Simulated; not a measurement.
Clean, relaxed (100) surface of BP, space group F-43m (No. 216) (top face towards +c; atoms held fixed, by place in the list: 1, 2, 3, 4):

```
CELL_PARAMETERS angstrom
3.20781 0.00000 0.00000
0.00000 3.20781 0.00000
0.00000 0.00000 24.93893
ATOMIC_POSITIONS crystal
P 0.00000 0.50000 0.34083
B 0.50000 0.50000 0.38631
P 0.50000 0.00000 0.43179
B 0.00000 0.00000 0.47726
P 0.00000 0.50000 0.52281
B 0.50000 0.50000 0.56760
P 0.50000 0.00000 0.61475
B 0.00000 0.00000 0.65207
```

Method: DFT r2SCAN, scalar-relativistic, plane waves, PAW. Cutoff 500 eV; k points 8×8×1 on the computed 8-atom cell (Γ-centred); Gaussian smearing, width 0.05 eV; no spin polarisation. The cell repeats along c with a dipole correction in the vacuum.

CO is adsorbed on the top face, one adsorbate per 10.3 Å², and relaxed from 3 starting sites (fractions of a and b). E_ads counts from the clean slab and the free adsorbate (spin-polarised where it has unpaired electrons); negative means bound. Heights count from the highest slab atom after relaxation. Δφ is the top face's. Δp counts per cell along +c. Bonded neighbours lie within 1.25 times the sum of covalent radii (1.35 for H) and, on that scale, within 12 % of the closest. With the adsorbate the cell is lengthened along c to keep the vacuum.

```
                       start ends at E_ads (eV) height (Å) shortest contact  Δφ (eV)  Δp (e·Å) whole?
     top (B) at (0.00, 0.00) (0.00, 0.00), 1 bonded neighbour (B)       -2.99        1.45        C–B 1.45 Å    -0.31    +0.019     yes
hollow (P-B) at (0.75, 0.50) (0.95, 0.50), 2 bonded neighbours (B)       -2.70        0.89        C–B 1.84 Å    +1.73    -0.100     yes
bridge (B-B) at (0.00, 0.50) (0.00, 0.50), 2 bonded neighbours (B)       -2.70        0.92        C–B 1.85 Å    +1.80    -0.104     yes
```

Among the sites tried, the lowest end comes from the top (B) at (0.00, 0.00) start; other sites may lie lower.

Each end is the local minimum or symmetric point that its start leads to. The slab is only 7.9 Å thick, so the energies aren't converged with thickness.

Wall times, where recorded: r2SCAN cell relaxation (2 atoms), 14 s on 2 threads; r2SCAN relaxation (5 runs, 2 to 10 atoms), 96 s to 5.9 min each on 2 to 4 threads. They ran on AMD EPYC 7571 or Intel Xeon Platinum 8259CL (Skylake/Cascade Lake), where recorded. Launch command of the longest: `dft run input.yaml --threads 2 --pin off --max-ram 5120MiB --backend cpu --events-out ev --progress --plain --runs-dir out`. The times give a sense of scale, and aren't a controlled comparison. Some hosts were shared with other jobs. The program was a development build.
